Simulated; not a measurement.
SbAs across functionals

```xyz
2
Lattice="2.0127 1.1621 3.6123 -2.0127 1.1621 3.6123 0.0000 -2.3241 3.6123" Properties=species:S:1:pos:R:3 pbc="T T T"
Sb    0.0000    0.0000    5.4185
As    0.0000    0.0000    0.0000
```

Atom numbers follow the list: Sb1, As2.

The cell is COD entry 9001315, as deposited and not checked against the literature; nothing was relaxed.

Spin–orbit coupling is left out, though it moves levels of the heavy atoms by tenths of an eV or more.

One fixed cell is solved with several functionals by full-potential LAPW, scalar-relativistically. A positive pressure means that the functional wants a larger cell.

Numerical set-up: a Γ-centred 11×11×11 k mesh, Fermi–Dirac smearing of 0.05 eV, basis error target 1 meV/atom, no spin polarisation.

```json
{"setting": "PBE", "P (GPa)": "-1.06", "lowest level at Γ above −25 eV, from the valence-band top or, without a gap, the Fermi level (eV)": "-13.34"}
{"setting": "LDA", "P (GPa)": "-5.29", "lowest level at Γ above −25 eV, from the valence-band top or, without a gap, the Fermi level (eV)": "-13.36"}
{"setting": "PBEsol", "P (GPa)": "-4.04", "lowest level at Γ above −25 eV, from the valence-band top or, without a gap, the Fermi level (eV)": "-13.35"}
{"setting": "r²SCAN", "P (GPa)": "-2.62", "lowest level at Γ above −25 eV, from the valence-band top or, without a gap, the Fermi level (eV)": "-13.99"}
```

Run times: 4 timed runs behind this (inputs of 2 atoms) needed 17 to 32 s of wall time each, on one thread of Intel Xeon 6975P-C (Granite Rapids) or Intel Xeon Platinum 8488C (Sapphire Rapids). Launch command: `dft run input.yaml --threads 1 --pin off --max-ram 2048MiB --backend cpu --events-out ev --progress --plain --runs-dir out`. The hosts were shared with other jobs. The program was a development build.
